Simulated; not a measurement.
Crystal: TiRh.

```xyz
2
Lattice="3.1152 0.0000 0.0000 0.0000 3.1152 0.0000 0.0000 0.0000 3.1152" Properties=species:S:1:pos:R:3 pbc="T T T"
Rh    0.0000    0.0000    0.0000
Ti    1.5576    1.5576    1.5576
```

The cell comes from a database or a generator and needn't be the stable form of this composition.

| Property | Result |
| --- | --- |
| Program | unnamed code |
| Task | relaxation of cell and atoms |
| Functional | PBEsol |
| Potentials or basis | built-in PAW |
| Cutoff | 420 eV (not typed: the program's choice for these potentials) |
| k mesh | 9 × 9 × 9 |
| Occupations | fermi-dirac, width 0.05 eV |
| Spin | no spin polarisation |

At the start: volume 15.12 Å³/atom.

Q: How do energy, volume and symmetry change on relaxing?

A: It ends after 5 steps and the volume is 14.49 Å³/atom (-4.1 %); space group Pm-3m (No. 221, to 0.05 Å).

The path:
```tsv
step	energy change (eV)	largest force (eV/Å)	volume (Å³)
1	0.0000	0.0000	30.23
2	-0.0032	0.0000	27.86
3	-0.0326	0.0000	29.06
4	-0.0327	0.0000	28.98
5	-0.0324	0.0000	28.98
```

Final structure:
```
Rh Ti
1.0
     3.07165    0.00000    0.00000
     0.00000    3.07165    0.00000
     0.00000    0.00000    3.07165
Rh Ti
1 1
Direct
  0.00000 0.00000 0.00000
  0.50000 0.50000 0.50000
```

Caveat: the plane-wave basis is chosen anew once the cell has moved, so the energies of steps on either side of that aren't comparable; the PAW data sets come from PBE, with cores solved anew for the run's functional, which leaves a small shift of forces and pressure.

Timing: the PBEsol cell relaxation behind this (2 atoms in its input) needed 5 s of wall time on 2 threads of Arm Neoverse V1, with a peak memory of 0.31 GiB. Command: `dft run input.yaml --threads 2 --pin off --max-ram 5632MiB --backend cpu --events-out ev --progress --plain --runs-dir out`. The host was shared with other jobs. The program was a development build.
